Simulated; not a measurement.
# GeAs: a sweep of the smearing

Aim: hold GeAs and all else fixed and vary the smearing, to see how far energy and properties move.

Method: DFT, PBE, all-electron LAPW, scalar-relativistic.

4 further runs of the same task are left out: 4 that didn't finish.

**1. Starting point**

The structure is tetragonal, space group I4mm (No. 107). The conventional cell has a = 3.715 Å, b = 3.715 Å, c = 5.832 Å, α = 90.00°, β = 90.00°, γ = 90.00°. Ge (site symmetry 4mm) is surrounded by 5 As at 2.41 to 2.67 Å. As (site symmetry 4mm) has 5 Ge at 2.41 to 2.67 Å as nearest neighbours.

As a file:

```
CELL_PARAMETERS angstrom
-1.85750 1.85750 2.91600
1.85750 -1.85750 2.91600
1.85750 1.85750 -2.91600
ATOMIC_POSITIONS crystal
Ge 0.00000 0.00000 0.00000
As 0.41400 0.41400 0.00000
```

The cell comes from a crystallographic database entry that wasn't checked; take it as a given geometry, which may be far from equilibrium.

Atoms are numbered in the order of the input: Ge1, As2.

**2. With Methfessel–Paxton smearing of 0.2 eV**

Input file input.yaml:

```yaml
crystal:
  lattice:
    - [-1.8575, 1.8575, 2.916]
    - [1.8575, -1.8575, 2.916]
    - [1.8575, 1.8575, -2.916]
  atoms:
    - { symbol: Ge, position: [0.0, 0.0, 0.0] }
    - { symbol: As, position: [0.414, 0.414, 0.0] }
kpoints:
  mp_grid: { grid: [13, 13, 15] }
scf:
  occupations: { method: methfessel_paxton, width: 0.2 }
hamiltonian:
  xc: pbe
  pseudopotentials: { kind: all_electron, lapw: { basis_error: 0.001 } }
output:
  forces: true
  stress: true
  eigenvalues: true
```

The log of the run:

```text
Warning: crystal.symmetry: narrowed to the stabiliser of the k-point mesh — unitary ops 8 → 2; excluded 6 operations that carry a point of the 13×13×15 mesh (shift [0, 0, 0]) off the mesh (the run samples exactly the mesh kpoints.mp_grid names, as under crystal.symmetry.detect: false, and its converged state has the mesh's symmetry, not the crystal's; ε∞, the Born charges and the force constants of a linear response (`dielectric:` by the response, `phonons.method: dfpt`) are averaged over those of the crystal's operations that the state keeps within a tolerance, where `mesh_tensors`, `unaveraged_element` or `gamma_mean_max_change_ev_ang2` stands beside them; a row that `dielectric.field_direction` solves alone is averaged likewise, with nothing beside; a Γ-centred mesh of equal divisions is mapped onto itself by every operation and keeps the whole group, as does a half-shifted one under kpoints.further_shifts: images)
LAPW: plane waves up to 9.228 Å⁻¹, error target 1.0e-3 eV per atom; small_component_spin mean_spin; Ge in spheres of 1.213 Å, 22 of its electrons in bands, Dirac shells []; As in spheres of 1.202 Å, 23 of its electrons in bands, Dirac shells []
Engine: dft
Pseudopotentials: kind: all_electron
Pseudopotential: Ge, LAPW, valence charge 22, Koelling and Harmon's equation, gaussian nucleus
Pseudopotential: As, LAPW, valence charge 23, Koelling and Harmon's equation, gaussian nucleus
Functional definition: PBE
  parameter kappa = 0.804
  parameter beta = 0.06672455060314922
  exchange = pbe_x(kappa = kappa, mu = beta*pi^2/3)
  correlation = pbe_c(beta = beta)
Crystal: 2 atoms, lattice volume = 40.244 Å³
Basis set: ecut = 324.4357685744336 eV, 549 PW (Γ), exchange–correlation at level 2
Bands: 27, of which v1, the nominal top of the filled ones, is band 23 counted from 1 (22 counted from 0)
Symmetry: 2 space group operations
k-points: 686 of 2535 (time reversal used)
Non-local potential: Ge, projectors of the file, none
Non-local potential: As, projectors of the file, none
Initial density: superposition of atomic densities (chi_scale 0.1, normalization cell, long waves kept (reshape's long-wave potential 0.00 eV rms))
Initial wavefunctions: plane waves of lowest kinetic energy (no species holds an atomic orbital)
Functional: x = pbe(κ = 0.804, μ = 0.2195149727645171), c = pbe(β = 0.06672455060314922)
iter 1 solved again at ethr=3.89e-4 eV; its pass at ethr=1.00e-1 eV (dr2=1.75e-1 eV) is discarded
SCF iter   1: F=—  HF=-118640.111402 eV  |F-HF|=—  |Δ(HF+E_count)|=         —  Δρ=2.13e-2  dr2=1.76e-1  ethr=3.89e-4  ⟨swp⟩=2.8  Hψ=114950  notcnv=0
preconditioner: auto → Kerker (q_TF=auto, 2.780 Å⁻¹)  [metal: Δε(μ)=0.013 eV  Ē_g=20.391 eV  σ=0.200 eV  W_gap=0.06  n_scr=14 (ndim 8)  ℏωp=25.5 eV  f_vac=0.000  D(μ)=0.47/eV (n_scr^D=0)]
SCF iter   2: F=—  HF=-118640.092523 eV  |F-HF|=—  |Δ(HF+E_count)|=   1.89e-2  S|Δr|=    0.00e0  Δρ=1.44e-2  dr2=8.63e-2  ethr=3.89e-4  ⟨swp⟩=2.0  Hψ=51920  notcnv=0
SCF iter   3: F=—  HF=-118640.092116 eV  |F-HF|=—  |Δ(HF+E_count)|=   4.06e-4  S|Δr|=    0.00e0  Δρ=5.44e-3  dr2=1.58e-2  ethr=1.92e-4  ⟨swp⟩=2.0  Hψ=51920  notcnv=0
SCF iter   4: F=—  HF=-118640.085922 eV  |F-HF|=—  |Δ(HF+E_count)|=   6.19e-3  S|Δr|=    0.00e0  Δρ=2.32e-3  dr2=3.63e-3  ethr=3.52e-5  ⟨swp⟩=2.0  Hψ=51922  notcnv=0
SCF iter   5: F=—  HF=-118640.085857 eV  |F-HF|=—  |Δ(HF+E_count)|=         —  Δρ=8.50e-4  dr2=4.60e-4  ethr=8.07e-6  ⟨swp⟩=2.0  Hψ=51921  notcnv=0
the basis was enlarged: its passes take 58.7 KiB over the memory plan, 1 of 1 planned eigensolver slots
SCF iter   6: F=—  HF=-118640.085810 eV  |F-HF|=—  |Δ(HF+E_count)|=   4.68e-5  S|Δr|=    0.00e0  Δρ=5.44e-4  dr2=1.48e-4  ethr=1.02e-6  ⟨swp⟩=2.0  Hψ=51922  notcnv=0
SCF iter   7: F=—  HF=-118640.085863 eV  |F-HF|=—  |Δ(HF+E_count)|=   5.27e-5  S|Δr|=    0.00e0  Δρ=1.79e-4  dr2=1.64e-5  ethr=3.30e-7  ⟨swp⟩=3.0  Hψ=54405  notcnv=0
iter 8 solved again at ethr=1.93e-9 eV; its pass at ethr=3.64e-8 eV (dr2=8.69e-7 eV) is discarded
SCF iter   8: F=—  HF=-118640.085871 eV  |F-HF|=—  |Δ(HF+E_count)|=   7.74e-6  S|Δr|=    0.00e0  Δρ=3.85e-5  dr2=8.69e-7  ethr=1.93e-9  ⟨swp⟩=2.0  Hψ=93257  notcnv=0
SCF iter   9: F=-118640.085871 eV  HF=-118640.085871 eV  |F-HF|=8.73e-10  |Δ(HF+E_count)|=   4.75e-8  S|Δr|=    0.00e0  Δρ=1.51e-5  dr2=9.76e-8  ethr=1.93e-9  ⟨swp⟩=3.0  Hψ=54100  notcnv=0
SCF 1 converged in 9 iterations: F = -118640.085871 eV  dr2 = 9.76e-8
SCF converged after 9 iterations
Stability not checked: this state was not tested for a lower state beside it, because cold or Methfessel-Paxton smearing, or corrected tetrahedra, fill the levels in a way that the test cannot read (fill_not_monotonic; see scf.lower_state_search)
Free energy (F): -118640.085871 eV
Harris-Foulkes:  -118640.085871 eV  (|F-HF|=8.73e-10)
Internal energy: -118640.086433 eV  (E = F + TS)
E sigma→0 (E₀):  -118640.086011 eV
Entropy (-TS):   0.000562 eV (0.281 meV/atom)
Fermi energy:    11.760669 eV
--- Per-component energies (eV) ---
  E_band       = -2261.512666
  E_kinetic    = 121212.677479
  E_xc         = -4452.532956
  E_electrostatic = -235400.230957  (all electrons and nuclei)
  E_smearing   = 0.000562  (= −TS)
  E_closure    = 0.000000  (closes the sum)
  E_atoms      = -118631.058831  (free atoms, spherical and without spin; not in F)
  Σ components = -118640.085871   (vs F -118640.085871, Δ=0.00e0)
  Basis errors (estimates in eV, not in F): energy 4.4e-4 per atom: plane waves 3.9e-4 (2.2e-4 summed), levels above the bands 0.0e0, relativity 4.5e-8, radial functions 4.3e-5, core shells 1.5e-10; eigenvalues (radial functions only) 8.1e-7; not estimated: angular momenta, meshes, grids; target (lapw.basis_error) 1.0e-3; muffin-tin radii Ge 1.213 Å, As 1.202 Å
--- Forces (eV/Å), atoms counted from 1 ---
  atom   1  Ge    -0.00151528    -0.00151528    -0.67631786
  atom   2  As     0.00151524     0.00151524     0.67631915
  max |Σ_I F_I| component: 1.29e-6 eV/Å
--- Stress (GPa, compression-positive) ---
        1.067090      -0.152576      -0.010682
       -0.152576       1.067090      -0.010682
       -0.010682      -0.010682       8.636359
  P = ⅓ Tr σ = 3.5902 GPa (35.902 kbar)
--- Band table (eV; the first three rows and the last of 686) ---
  k-point 0: bands = ["-173.4869", "-152.0220", "-116.8682", "-116.8677", "-116.8424", "-99.1606", "-99.1605", "-99.1360", "-23.9103", "-23.9078", "-23.8938", "-23.8898", "-23.8894", "-12.9231", "-12.9222", "-12.9171", "-12.9033", "-12.9031", "-2.2829", "9.2436", "10.8155", "10.8163", "10.8402", "15.7907", "16.1147", "16.1151", "17.8317"]
  k-point 1: bands = ["-173.4869", "-152.0220", "-116.8682", "-116.8677", "-116.8424", "-99.1606", "-99.1605", "-99.1360", "-23.9103", "-23.9076", "-23.8937", "-23.8897", "-23.8895", "-12.9238", "-12.9216", "-12.9170", "-12.9034", "-12.9029", "-2.1976", "8.5194", "10.6075", "10.6339", "11.7198", "15.7389", "15.9417", "16.0145", "18.2272"]
  k-point 2: bands = ["-173.4869", "-152.0220", "-116.8682", "-116.8677", "-116.8424", "-99.1606", "-99.1605", "-99.1360", "-23.9105", "-23.9070", "-23.8934", "-23.8896", "-23.8895", "-12.9257", "-12.9196", "-12.9164", "-12.9040", "-12.9019", "-1.9434", "7.4975", "10.0973", "10.1353", "13.1743", "14.7993", "15.5112", "16.1546", "19.0222"]
  k-point 685: bands = ["-173.4869", "-152.0220", "-116.8682", "-116.8677", "-116.8424", "-99.1606", "-99.1605", "-99.1360", "-23.9095", "-23.9083", "-23.8942", "-23.8876", "-23.8872", "-12.9295", "-12.9246", "-12.9209", "-12.8945", "-12.8943", "0.3845", "3.4882", "7.6241", "8.7550", "9.3411", "15.2266", "19.7163", "19.9512", "21.4301"]
```

Run time: 7.3 min. Hardware: 1 thread, shared host.

Result: pressure 3.59 GPa; no gap; largest force 0.676 eV/Å.

(Part 1 of 2 ends here.)
